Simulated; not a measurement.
# MgZnO2: energy and stress against strain

Computed with an electronic-structure code (DFT PBE, scalar-relativistic, plane waves, PAW, unless a step's input says otherwise).

## 1. The structure to begin with

The structure is trigonal, space group R-3m (No. 166). Conventional cell: a = 3.044 Å, b = 3.044 Å, c = 14.839 Å, α = 90.00°, β = 90.00°, γ = 120.00°. Around Mg (site symmetry -3m) lie 6 O at 2.12 Å. Zn (site symmetry -3m) has 6 O at 2.17 Å as nearest neighbours. O (site symmetry 3m) has 3 Mg at 2.12 Å and 3 Zn at 2.17 Å as nearest neighbours.

Structure file:

```xyz
4
Lattice="1.5218 0.8786 4.9465 -1.5218 0.8786 4.9465 0.0000 -1.7572 4.9465" Properties=species:S:1:pos:R:3 pbc="T T T"
Mg    0.0000    0.0000    0.0000
Zn    0.0000    0.0000    7.4197
O     0.0000    0.0000    3.7531
O     0.0000    0.0000   11.0863
```

The structure comes from the Materials Project (structure only). Such an entry need not be the stable form.

## 2. Probe: one point on a coarse mesh

File input.yaml:

```yaml
crystal:
  lattice:
    - [1.5218139929, 0.8786197184, 4.9464700837]
    - [-1.5218139929, 0.8786197184, 4.9464700837]
    - [0.0, -1.7572394369, 4.9464700837]
  atoms:
    - { symbol: Mg, position: [0.0, 0.0, 0.0] }
    - { symbol: Zn, position: [0.5, 0.5, 0.5] }
    - { symbol: O, position: [0.252913, 0.252913, 0.252913] }
    - { symbol: O, position: [0.747087, 0.747087, 0.747087] }
basis:
  ecutwfc: 350.0
kpoints:
  mp_grid: { grid: [9, 9, 9] }
hamiltonian:
  xc: pbe
scf:
  occupations: { method: gaussian, width: 0.1 }
output:
  forces: true
  stress: true
  eigenvalues: true
```

Started as:

```sh
$ dft run input.yaml --threads 1 --pin off --max-ram 1536MiB --backend cpu --events-out ev --progress --plain --runs-dir out
```

Q: Estimate wall time and peak memory on 1 thread of Arm Neoverse N1, shared host.

About 5.1 s, with a peak of 0.35 GiB.
